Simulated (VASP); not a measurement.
Crystal: TiPt.

```
Pt Ti
1.0
     3.19200    0.00000    0.00000
     0.00000    3.19200    0.00000
     0.00000    0.00000    3.19200
Pt Ti
1 1
Cartesian
  0.0000 0.0000 0.0000
  1.5960 1.5960 1.5960
```

```yaml
Program: VASP 6.6.1
Task: relaxation of cell and atoms
Functional: AM05
Potentials_or_basis: VASP PAW PBE potentials, release 64 (Pt, Ti_sv)
Cutoff: 600 eV
k_mesh: 8 × 8 × 8
Occupations: fermi-dirac, width 0.05 eV
Spin: no spin polarisation
```

At the start: pressure -9.5 GPa; volume 16.26 Å³/atom.

Task: How do energy, volume and symmetry change on relaxing?

Result: Over 4 steps the energy falls by 26.0 meV/atom and the volume is 15.42 Å³/atom (-5.2 %); space group Pm-3m (No. 221, to 0.05 Å).

Step by step:
```tsv
step	energy change (eV)	largest force (eV/Å)	pressure (GPa)	volume (Å³)
1	0.0000	0.0000	-9.46	32.52
2	0.1142	0.0000	21.94	28.21
3	-0.0521	0.0000	-0.31	30.89
4	-0.0521	0.0000	-0.01	30.85
```

Final structure:
```
Pt Ti
1.0
     3.13616    0.00000    0.00000
     0.00000    3.13616    0.00000
     0.00000    0.00000    3.13616
Pt Ti
1 1
Direct
  0.00000 0.00000 0.00000
  0.50000 0.50000 0.50000
```

Caveat: the PAW data sets were made with another functional, which shifts forces and pressure a little.

The AM05 cell relaxation behind this (2 atoms in its input) needed 2.2 min on one MPI rank of Intel Xeon Platinum 8488C (Sapphire Rapids). Launch command: `mpirun -np 1 vasp_std > vasp.out`. The host was shared with other jobs.
